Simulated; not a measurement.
Runs of the program on InGaN2. It takes space group P3m1 (No. 156, trigonal). Conventional cell: a = 3.399 Å, b = 3.399 Å, c = 5.552 Å, α = 90.00°, β = 90.00°, γ = 120.00°. In (site symmetry 3m) is surrounded by 4 N at 2.13 to 2.20 Å. Ga (site symmetry 3m) has 4 N at 1.94 to 2.05 Å as nearest neighbours. N (site symmetry 3m) has 3 Ga at 2.05 Å and 1 In at 2.20 Å as nearest neighbours. N (site symmetry 3m) is surrounded by 1 Ga at 1.94 Å and 3 In at 2.13 Å. The cell comes from a database or a generator and needn't be the stable form of this composition.

```tsv
task	level	cell	points for each segment of the path	gap on the mesh (eV)	pressure (GPa)	relaxed volume (Å³/atom)	largest force (eV/Å)
single point	PBE0	as given	-	(b)	-5.9	-	0.18
band structure	HSE06	as given	4	(c)	-5.7	-	0.18
relaxation of cell and atoms	PBE0	relaxed	-	2.11	0.0	13.37	-
relaxation of cell and atoms	HSE06	relaxed	-	(a)	0.0	13.39	-
```

Alike in all rows: potentials or basis built-in PAW; no spin polarisation; k mesh 6 × 6 × 4; cutoff (eV) 420; smearing fermi-dirac 0.05 eV.

Problem. Estimate the missing entries.

Solution. (a) 1.46; (b) 1.90; (c) 1.26.

Caveats: spin-orbit coupling is left out, which moves the levels of the heavy elements; the PAW data sets come from PBE, with cores solved anew for the run's functional, which leaves a small shift of forces and pressure; the thresholds are loose for stress (some runs); the plane-wave basis is chosen anew once the cell has moved, so the energies of steps on either side of that aren't comparable (some runs).

A k mesh can miss the band edges, and the runs leave out spin-orbit coupling on Ga, In.

Wall-clock times with 4 atoms in the input: PBE0 single point, 39 s; HSE06 band structure, 91 s; HSE06 cell relaxation, 2.9 min; PBE0 cell relaxation, 3.2 min. They ran on one NVIDIA H100 GPU, with 2 threads of AMD EPYC 7R13 (Zen 3). This isn't a like-for-like benchmark. The hosts were shared, and the program was a development build.
